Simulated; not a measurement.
## InPd$_{3}$: levels along high-symmetry lines

```
In Pd
1.0
     4.00490    0.00000    0.00000
     0.00000    4.00490    0.00000
     0.00000    0.00000    4.00490
In Pd
1 3
Direct
  0.00000 0.00000 0.00000
  0.50000 0.50000 0.00000
  0.00000 0.50000 0.50000
  0.50000 0.00000 0.50000
```

Atom numbers follow the list: In1, Pd2, Pd3, Pd4.

Structure from Materials Project entry mp-31337 (possibly hypothetical), not relaxed further.

Spin polarisation is left out, and whether a magnetic state lies lower isn't shown here.

No spin–orbit coupling, which matters for the heavy atoms here.

Method: DFT, PBEsol, all-electron LAPW, scalar-relativistic.

Numerical set-up: a Γ-centred 9×9×9 k mesh, Fermi–Dirac smearing of 0.05 eV, basis error target 0.5 meV/atom, no spin polarisation.

Points in fractions of the reciprocal vectors of this cell: Γ (0, 0, 0), X (0, 0.5, 0), M (0.5, 0.5, 0), R (0.5, 0.5, 0.5). The path joins them by straight lines in the order Γ–X–M–Γ–R–X–R–M; legs that retrace an earlier one aren't tabulated. Energies are in eV from the Fermi level.

Task: List the levels at X between -20 and 10 eV.

Result: -13.98, -13.96, -13.94 (×2), -13.91, -6.83, -5.58, -4.04, -3.78, -3.63 (×2), -2.74, -2.40 (×2), -2.19, -2.04, -1.62 (×2), -1.55, -1.42, -0.70, 0.16, 5.60 (×2), 5.74, 6.77 (×2), 8.26, 8.96, 9.31.

Task: List the levels at Γ between -20 and 10 eV.

Result: -14.03 (×2), -13.97 (×3), -8.77, -5.03, -3.98 (×3), -3.82 (×2), -1.68 (×3), -0.75 (×2), -0.24, 0.16 (×3), 1.15 (×3), 6.05, 8.07 (×2).

Task: List the levels at R between -20 and 10 eV.

Result: -14.01 (×3), -13.86 (×2), -6.73, -4.14 (×3), -2.77 (×3), -1.57 (×3), -1.34 (×2), -1.22 (×3), -0.16 (×3), 0.84, 2.59, 5.25 (×3).

Task: What is the band gap?

Result: none: with an odd electron count and no spin polarisation the bands can't all be full, a metal in this set-up (spin order or a larger cell could open a gap).

Run time: the run behind this (4 atoms in its input) took 70 s on one thread (processor not recorded). The program was a development build.
